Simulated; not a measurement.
# CaSb2 (P2_1/m): settings compared, part 2 of 2

The steps go on from the part before.

### 5 Relaxation of cell and atoms, PBEsol+D3(BJ)

The input, input.yaml:

```yaml
crystal:
  lattice:
    - [4.6967320623, 0.0, 0.0]
    - [0.0, 4.27080391, 0.0]
    - [-2.0292980619, 0.0, 8.7693030101]
  atoms:
    - { symbol: Sb, position: [0.9500104, 0.75, 0.38302829] }
    - { symbol: Sb, position: [0.0499896, 0.25, 0.61697171] }
    - { symbol: Sb, position: [0.19960833, 0.75, 0.98052686] }
    - { symbol: Sb, position: [0.80039167, 0.25, 0.01947314] }
    - { symbol: Ca, position: [0.59071235, 0.75, 0.71221754] }
    - { symbol: Ca, position: [0.40928765, 0.25, 0.28778246] }
hamiltonian:
  xc: pbesol
  pseudopotentials: { kind: paw }
  dispersion: d3bj
kpoints:
  mp_grid: { grid: [6, 6, 3] }
scf:
  occupations: { method: fermi_dirac, width: 0.05 }
output:
  forces: true
  stress: true
relax:
  f_tol: 0.01
  max_steps: 40
  cell: { stress_tol: 0.05 }
```

Potentials or basis: built-in PAW.

The run is started by

```console
$ dft run input.yaml --threads 2 --pin off --max-ram 5632MiB --backend cpu --events-out ev --progress --plain --runs-dir out
```

Log:

```text
Warning: RAYON_NUM_THREADS=2 ignored (pool sized by the plan → 2); use --threads N
Engine: dft, x86_64-unknown-linux-gnu
Pseudopotentials: kind: paw
Pseudopotential: Sb, paw, valence charge 15, recommended cutoff 420 eV (normal), Sb.paw
Pseudopotential: Ca, paw, valence charge 10, recommended cutoff 420 eV (normal), Ca.paw
Functional definition: PBEsol
  exchange = pbesol_x
  correlation = pbesol_c
Crystal: 6 atoms, lattice volume = 175.902 Å³
Basis set: ecut = 420 eV, 3437 PW (Γ), exchange–correlation on 64×60×128 points (8 copies of the dense FFT grid, shifted against one another)
Bands: 48, of which v1, the nominal top of the filled ones, is band 40 counted from 1 (39 counted from 0)
Symmetry: 4 space group operations
Space group: P21/m (ITA 11), of the structure as read, at distance tolerance 5.6e-5 Å
k-points: 40 of 108
Non-local potential: Sb, projectors of the file, l = 0: 2, l = 1: 2, l = 2: 2, l = 3: 2
Non-local potential: Ca, projectors of the file, l = 0: 3, l = 1: 2, l = 2: 2
PAW form: soft (Blöchl's): semilocal exchange-correlation on the pseudo side does not see the compensation charge
PAW frozen core: Sb, regenerated for the run's functional, and the local potential with it (the file was generated under x = pbe(κ = 0.804, μ = 0.2195149727645171), c = pbe(β = 0.06672455060314922))
PAW frozen core: Ca, regenerated for the run's functional, and the local potential with it (the file was generated under x = pbe(κ = 0.804, μ = 0.2195149727645171), c = pbe(β = 0.06672455060314922))
PAW one-centre angular grid: Sb, 590 points (default); XC on 64 Gauss nodes
PAW one-centre angular grid: Ca, 110 points (default); XC on 64 Gauss nodes
Initial density: superposition of atomic densities (neutral atoms: chi_scale 0, normalization atom), corrected by the library's trained network
Initial wavefunctions: pseudopotential atomic-orbital guess
Functional: x = pbesol(κ = 0.804, μ = 0.12345679012345678), c = pbesol(β = 0.046)
SCF iter   1: F=—  HF=-29226.211788 eV  |F-HF|=—  |Δ(HF+E_count)|=         —  Δρ=2.99e-3  dr2=1.23e-2  ethr=1.77e-3  ⟨swp⟩=12.1  Hψ=9620  notcnv=0  defer=4
preconditioner: auto → Kerker (q_TF=auto, 2.393 Å⁻¹)  [metal: Δε(μ)=0.083 eV  Ē_g=6.892 eV  σ=0.050 eV  W_gap=0.36  n_scr=44 (ndim 8)  ℏωp=13.7 eV  f_vac=0.000  D(μ)=0.97/eV (n_scr^D=2)]
SCF iter   2: F=—  HF=-29226.210758 eV  |F-HF|=—  |Δ(HF+E_count)|=   1.03e-3  Δρ=1.45e-3  dr2=3.65e-3  ethr=1.53e-5  ⟨swp⟩=3.1  Hψ=4395  notcnv=0  defer=49
SCF iter   3: F=—  HF=-29226.210075 eV  |F-HF|=—  |Δ(HF+E_count)|=   6.82e-4  Δρ=3.71e-4  dr2=4.61e-4  ethr=4.57e-6  ⟨swp⟩=3.0  Hψ=3513  notcnv=0  defer=49
SCF iter   4: F=—  HF=-29226.210025 eV  |F-HF|=—  |Δ(HF+E_count)|=   5.01e-5  Δρ=9.74e-5  dr2=6.48e-5  ethr=5.77e-7  ⟨swp⟩=2.1  Hψ=2446  notcnv=0  defer=49
SCF iter   5: F=—  HF=-29226.210009 eV  |F-HF|=—  |Δ(HF+E_count)|=   1.65e-5  Δρ=5.10e-5  dr2=1.89e-5  ethr=8.10e-8  ⟨swp⟩=2.2  Hψ=2603  notcnv=0  defer=49
SCF iter   6: F=—  HF=-29226.210006 eV  |F-HF|=—  |Δ(HF+E_count)|=   3.13e-6  Δρ=1.64e-5  dr2=2.70e-6  ethr=2.36e-8  ⟨swp⟩=2.0  Hψ=2143  notcnv=0  defer=49
SCF iter   7: F=—  HF=-29226.210005 eV  |F-HF|=—  |Δ(HF+E_count)|=   4.26e-7  Δρ=6.27e-6  dr2=3.15e-7  ethr=3.38e-9  ⟨swp⟩=2.0  Hψ=2244  notcnv=0  defer=49
SCF iter   8: F=-29226.210005 eV  HF=-29226.210005 eV  |F-HF|=5.89e-9  |Δ(HF+E_count)|=   4.73e-8  Δρ=2.11e-6  dr2=1.20e-8  ethr=1.25e-10  ⟨swp⟩=5.0  Hψ=6215  notcnv=0
SCF 1 converged in 8 iterations: F = -29226.210005 eV  dr2 = 1.20e-8
relax step   1: F+E_penalty+E_count = -29226.21000526 eV  Δ(F+E_penalty+E_count) = +0.000e0 eV  max|allowed force component| = 2.687e-1 eV/Å  Δτ_max = 0.0000 Å  P = -4.373 GPa  Ω = 175.902 Å³  (8 SCF iters, dr2 threshold 1.00e-7 eV, accepted)
Crystal: 6 atoms, lattice volume = 156.365 Å³
Basis set: ecut = 420 eV, 3035 PW (Γ), exchange–correlation on 64×60×128 points (8 copies of the dense FFT grid, shifted against one another)
Initial density: handed on by an earlier stage of this run
Initial wavefunctions: those handed on with the density
iter 1 solved again at ethr=6.34e-4 eV; its pass at ethr=3.10e-3 eV (dr2=5.07e-1 eV) is discarded
SCF iter   1: F=—  HF=-29226.691853 eV  |F-HF|=—  |Δ(HF+E_count)|=         —  Δρ=7.96e-3  dr2=5.13e-1  ethr=6.34e-4  ⟨swp⟩=1.3  Hψ=11241  notcnv=0
preconditioner: auto → Kerker (q_TF=auto, 2.440 Å⁻¹)  [metal: Δε(μ)=0.058 eV  Ē_g=7.060 eV  σ=0.050 eV  W_gap=0.27  n_scr=44 (ndim 8)  ℏωp=14.5 eV  f_vac=0.000  D(μ)=1.14/eV (n_scr^D=2)]
SCF iter   2: F=—  HF=-29226.621949 eV  |F-HF|=—  |Δ(HF+E_count)|=   6.99e-2  Δρ=4.98e-3  dr2=2.45e-1  ethr=6.34e-4  ⟨swp⟩=2.4  Hψ=2281  notcnv=0
SCF iter   3: F=—  HF=-29226.568092 eV  |F-HF|=—  |Δ(HF+E_count)|=   5.39e-2  Δρ=1.29e-3  dr2=2.36e-2  ethr=3.06e-4  ⟨swp⟩=3.7  Hψ=2895  notcnv=0  defer=3
[... 108 lines left out ...]
relax step  10: F+E_penalty+E_count = -29226.65126577 eV  Δ(F+E_penalty+E_count) = -5.739e-5 eV  max|allowed force component| = 2.203e-3 eV/Å  Δτ_max = 0.0012 Å  P = +0.002 GPa  Ω = 153.007 Å³  energy of the carried Pulay correction = +1.011e-5 eV  (8 SCF iters, accepted)
iter 1 solved again at ethr=3.13e-7 eV; its pass at ethr=3.10e-3 eV (dr2=2.51e-4 eV) is discarded
SCF iter   1: F=—  HF=-29226.651267 eV  |F-HF|=—  |Δ(HF+E_count)|=         —  Δρ=1.35e-6  dr2=6.90e-10  ethr=3.13e-7  ⟨swp⟩=3.1  Hψ=14103  notcnv=0
eigensolver tolerance schedule: the retry pair's looser diagonalisation over-reported the residual by 363106.88 of it (diagonalisation noise at an unbounded share of the residual, at the tolerance the schedule requests for it); recorded, not acted on — ethr = c·dr2/N_el stays at c = 1.0e-1
preconditioner: auto → Kerker (q_TF=auto, 2.449 Å⁻¹)  [metal: Δε(μ)=0.086 eV  Ē_g=7.287 eV  σ=0.050 eV  W_gap=0.37  n_scr=44 (ndim 8)  ℏωp=14.7 eV  f_vac=0.000  D(μ)=1.82/eV (n_scr^D=6)]
SCF iter   2: F=—  HF=-29226.651255 eV  |F-HF|=—  |Δ(HF+E_count)|=   1.20e-5  Δρ=6.35e-7  dr2=1.31e-10  ethr=1.00e-12  ⟨swp⟩=4.2  Hψ=5672  notcnv=0
SCF iter   3: F=-29226.651255 eV  HF=-29226.651255 eV  |F-HF|=5.09e-11  |Δ(HF+E_count)|=  1.49e-10  Δρ=3.84e-7  dr2=5.80e-11  ethr=1.00e-12  ⟨swp⟩=4.0  Hψ=5698  notcnv=0
SCF 11 converged in 3 iterations: F = -29226.651255 eV  dr2 = 5.80e-11
relax step  11: F+E_penalty+E_count = -29226.65125538 eV  Δ(F+E_penalty+E_count) = +1.039e-5 eV  max|allowed force component| = 2.202e-3 eV/Å  Δτ_max = 0.0000 Å  P = +0.002 GPa  Ω = 153.007 Å³  stress off target by 1.25e-2 GPa  SCF on the basis re-selected at this cell (its energy is not comparable with the rows above)  (3 SCF iters)
basis re-selected at this cell: Δ(F+E_penalty+E_count) = +1.039e-5 eV, ΔP = +0.000 GPa vs the last step (what re-selecting the basis moved, of the pressure what is left beyond the Pulay correction that the steps carried, after the strain that the cell walked since its last selection, with what the two solves' SCF thresholds leave and, on support functions, any second-order correction that the steps lacked; it is no measure of the basis error at this ecutwfc). This SCF's stress stands 1.25e-2 GPa from its target on what of the cell is left free (relax.cell.stress_tol is 5.00e-2 GPa) and its largest allowed force component is 2.20e-3 eV/Å (relax.f_tol is 1.00e-2 eV/Å): within both
SCF converged after 3 iterations
Free energy (F): -29226.651255 eV
Harris-Foulkes:  -29226.651255 eV  (|F-HF|=5.09e-11)
Internal energy: -29226.636364 eV  (E = F + TS)
E sigma→0 (E₀):  -29226.643810 eV
Entropy (-TS):   -0.014891 eV (-2.482 meV/atom)
Fermi energy:    11.156587 eV
--- Per-component energies (eV) ---
  E_band       = -806.286182
  E_kinetic    = 1396.286726
  E_local      = -7274.958703  (includes V_loc(G=0)·N_el)
  E_nonlocal   = 1587.313526
  E_hartree    = 3164.352660
  E_xc         = -827.045894
  E_vxc        = -734.448614  (∫ρ·V_xc dr)
  E_paw        = -19674.028258  (= ΣΔE_a)
  E_vpaw       = -2109.184177  (= ΣTr[D̂ρ^β])
  E_aug_tail   = -0.000019  (compensation charges beyond the density's cutoff)
  E_ewald      = -7597.192347
  E_disp       = -2.929073  (pairwise vdW)
  E_core_change = 1.565017  (= ΣΔE_core)
  E_smearing   = -0.014891  (= −TS)
  E_closure    = -0.000000  (closes the sum)
  Σ components = -29226.651255   (vs F -29226.651255, Δ=0.00e0)
--- Forces (eV/Å), atoms counted from 1 ---
  atom   1  Sb     0.00128485    -0.00000000     0.00027817
  atom   2  Sb    -0.00128485     0.00000000    -0.00027817
  atom   3  Sb    -0.00014837     0.00000000    -0.00220222
  atom   4  Sb     0.00014837    -0.00000000     0.00220222
  atom   5  Ca    -0.00078453     0.00000000    -0.00127112
  atom   6  Ca     0.00078453    -0.00000000     0.00127112
  max |Σ_I F_I| component: 4.34e-19 eV/Å
--- Stress (GPa, compression-positive) ---
       -0.003661      -0.000000      -0.000438
       -0.000000       0.012504       0.000000
       -0.000438       0.000000      -0.002313
  P = ⅓ Tr σ = 0.0022 GPa (0.022 kbar)
--- Relaxed structure (9 steps of the walk, 7 accepted, 2 SCFs on fresh bases) ---
  F+E_penalty+E_count = -29226.65125538 eV   max|allowed force component| = 2.202e-3 eV/Å   (the final SCF, on the basis selected at the relaxed cell)
  cell:  # Å, volume = 153.0072 Å³
    - [4.46397291792554, 2.70262686965454e-17, -0.08114366242065107]
    - [2.4575362718347907e-17, 4.226793354004041, 1.0662464707206438e-16]
    - [-2.080234687488603, 2.0725678847312644e-16, 8.147035279874947]
  atoms:
    - { symbol: Sb, position: [0.9346992691275544, 0.7499999999999999, 0.3729318959500539] }
    - { symbol: Sb, position: [0.06530073087244576, 0.25, 0.6270681040499462] }
    - { symbol: Sb, position: [0.2444379335208074, 0.7499999999999999, 0.9884084360110018] }
    - { symbol: Sb, position: [0.7555620664791926, 0.24999999999999997, 0.01159156398899814] }
    - { symbol: Ca, position: [0.6014219101985905, 0.7499999999999999, 0.7010902947158469] }
    - { symbol: Ca, position: [0.3985780898014095, 0.24999999999999994, 0.298909705284153] }
```

Wall time 26 s (2 threads of AMD EPYC 9R45 (Zen 5), shared host); peak memory 0.66 GiB.

What came out:

| Quantity | Value |
| --- | --- |
| Free energy | -29226.6513 eV |
| Relaxed volume | 25.50 Å³/atom |
| Relaxed cell | a = 4.465 Å, b = 4.227 Å, c = 8.408 Å, α = 90.00°, β = 105.37°, γ = 90.00° |
| Space group after relaxing (to 0.05 Å) | Cmcm (No. 63) |
| Energy gained by relaxing | 73.5 meV/atom |
| Ionic steps | 9 |
| Pressure after relaxing | 0.0 GPa |

Forces in eV/Å, atoms in the order of the input:
```
Sb   0.001  0.000  0.000
Sb  -0.001  0.000  0.000
Sb   0.000  0.000 -0.002
Sb   0.000  0.000  0.002
Ca  -0.001  0.000 -0.001
Ca   0.001  0.000  0.001
```

Step by step:
```
step  energy change (eV)  largest force (eV/Å)  volume (Å³)
   1              0.0000                0.2687       175.90
   2             -0.3539                0.3418       156.37
   3             -0.4242                0.1812       152.69
   4             -0.4427                0.0739       152.40
   5             -0.4444                0.0189       153.16
   6             -0.4446                0.0046       153.07
   7             -0.4412                0.0047       153.07
   8             -0.4413                0.0022       153.01
   9             -0.4412                0.0022       153.01
```

Final structure:
```cif
data_structure
_symmetry_space_group_name_H-M 'P 1'
_symmetry_Int_Tables_number 1
_cell_length_a 4.4647
_cell_length_b 4.2268
_cell_length_c 8.4084
_cell_angle_alpha 90.000
_cell_angle_beta 105.365
_cell_angle_gamma 90.000
_cell_volume 153.01
loop_
_atom_site_label
_atom_site_type_symbol
_atom_site_fract_x
_atom_site_fract_y
_atom_site_fract_z
_atom_site_occupancy
Sb1 Sb 0.93470 0.75000 0.37293 1
Sb2 Sb 0.06530 0.25000 0.62707 1
Sb3 Sb 0.24444 0.75000 0.98841 1
Sb4 Sb 0.75556 0.25000 0.01159 1
Ca1 Ca 0.60142 0.75000 0.70109 1
Ca2 Ca 0.39858 0.25000 0.29891 1
```

Caveat: the plane-wave basis is chosen anew once the cell has moved, so the energies of steps on either side of that aren't comparable; the PAW data sets come from PBE, with cores solved anew for the run's functional, which leaves a small shift of forces and pressure. The run has no spin-orbit coupling, so splittings on Sb are missing.

### 6 Overview

| task | level | cell | smearing | pressure (GPa) | relaxed volume (Å³/atom) | largest force (eV/Å) |
| --- | --- | --- | --- | --- | --- | --- |
| single point | PBE | as given | gaussian 0.013 eV | 0.2 | - | 0.38 |
| single point | PBE | as given | gaussian 0.014 eV | 0.2 | - | 0.38 |
| relaxation of cell and atoms | PBE+D3(BJ) | relaxed | fermi-dirac 0.05 eV | 0.0 | 26.98 | 0.01 |
| relaxation of cell and atoms | PBEsol+D3(BJ) | relaxed | fermi-dirac 0.05 eV | 0.0 | 25.50 | - |

Alike in all rows: potentials or basis built-in PAW; no spin polarisation; k mesh 6 × 6 × 3; cutoff (eV) 420.

Caveats: the plane-wave basis is chosen anew once the cell has moved, so the energies of steps on either side of that aren't comparable (some runs); the PAW data sets come from PBE, with cores solved anew for the run's functional, which leaves a small shift of forces and pressure (some runs).

Total energies depend on the potentials used, so only differences within one code and one set of settings carry meaning.
